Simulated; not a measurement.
**BPO4: further runs on the relaxed cell**

The task here is to estimate one member of a computed series from the others.

Method: DFT LDA, scalar-relativistic, plane waves, PAW.

**The starting structure**

It takes space group I-4 (No. 82, tetragonal). Conventional cell: a = 4.313 Å, b = 4.313 Å, c = 6.622 Å, α = 90.00°, β = 90.00°, γ = 90.00°. B (site symmetry -4) has 4 O at 1.45 Å in its first shell of neighbours. P (site symmetry -4) has 4 O at 1.53 Å in its first shell of neighbours. Around O (site symmetry 1) lie 1 B at 1.45 Å and 1 P at 1.53 Å.

As a file:

```cif
data_structure
_symmetry_space_group_name_H-M 'I-4'
_symmetry_Int_Tables_number 82
_cell_length_a 4.3128
_cell_length_b 4.3128
_cell_length_c 6.6221
_cell_angle_alpha 90.000
_cell_angle_beta 90.000
_cell_angle_gamma 90.000
_cell_volume 123.17
loop_
_atom_site_label
_atom_site_type_symbol
_atom_site_symmetry_multiplicity
_atom_site_Wyckoff_symbol
_atom_site_fract_x
_atom_site_fract_y
_atom_site_fract_z
_atom_site_occupancy
B1 B 2 c 0.00000 0.50000 0.25000 1
P1 P 2 a 0.00000 0.00000 0.00000 1
O1 O 8 g 0.14170 0.25970 0.12706 1
```

This cell was relaxed beforehand with the same method: volume 10.26 Å³/atom, gap on the mesh 7.45 eV.

The first run:

input.yaml

```yaml
crystal:
  lattice:
    - [-2.1346103093, 2.1346103093, 3.2775927476]
    - [2.1346103093, -2.1346103093, 3.2775927476]
    - [2.1346103093, 2.1346103093, -3.2775927476]
  atoms:
    - { symbol: B, position: [0.75, 0.25, 0.5] }
    - { symbol: P, position: [0.0, 0.0, 0.0] }
    - { symbol: O, position: [0.3867552553, 0.2687601156, 0.4014036185] }
    - { symbol: O, position: [0.7312398844, 0.1326435029, 0.1179951397] }
    - { symbol: O, position: [0.8673564971, 0.9853516368, 0.5985963815] }
    - { symbol: O, position: [0.0146483632, 0.6132447447, 0.8820048603] }
basis:
  ecutwfc: 420
kpoints:
  mp_grid: { grid: [8, 8, 8] }
hamiltonian:
  xc: lda
scf:
  occupations: { method: gaussian, width: 0.02 }
output:
  forces: true
  stress: true
  eigenvalues: true
relax:
  adjacent_minimum: "off"
  f_tol: 0.01
  max_steps: 30
  cell: { stress_tol: 0.1, fix: [volume] }
```

Command:

```bash
dft run input.yaml --threads 1 --pin off --max-ram 2560MiB --backend cpu --events-out ev --progress --plain --runs-dir out
```

Steps of the session up to this table: The cell scaled to 0.97 of its volume; The cell scaled to 1.03 of its volume; Volume × 0.94; Point at V/V0 = 1.06; The cell scaled to 0.91 of its volume; Volume × 1.10; Volume × 0.88.

One of the session's tables, all rows but one given; the rest of the session is left out.

It belongs to the step «Equation of state». 

| volume (Å³/atom) | energy above the lowest point (meV/atom) | pressure (GPa) | gap on the mesh (eV) |
| --- | --- | --- | --- |
| 9.033 | 29.5 | 8.56 | 7.92 |
| 9.341 | 15.7 | 5.90 | 7.79 |
| 9.648 | 6.6 | 3.64 | 7.67 |
| 9.956 | 1.6 | 1.73 | 7.55 |
| 10.264 | 0.0 | -0.03 | 7.45 |
| 10.572 | 1.5 | -1.56 | 7.33 |
| 10.880 | ? | ? | ? |
| 11.291 | 15.2 | -4.47 | 7.05 |

Q: Estimate the row for volume (Å³/atom) = 10.880 from the others.

Worked estimate for «energy above the lowest point (meV/atom)». A straight line through the neighbours (10.572, 1.5) and (11.291, 15.2) gives 1.5 + (15.2 − 1.5) × (10.880 − 10.572) / (11.291 − 10.572) = 7.4; a parabola fitted to 3 rows on both sides gives 5.6.

The run gave: energy above the lowest point (meV/atom): 5.8; pressure (GPa): -2.90; gap on the mesh (eV): 7.22. In «energy above the lowest point (meV/atom)» the line misses by +1.6 and the parabola by -0.2.
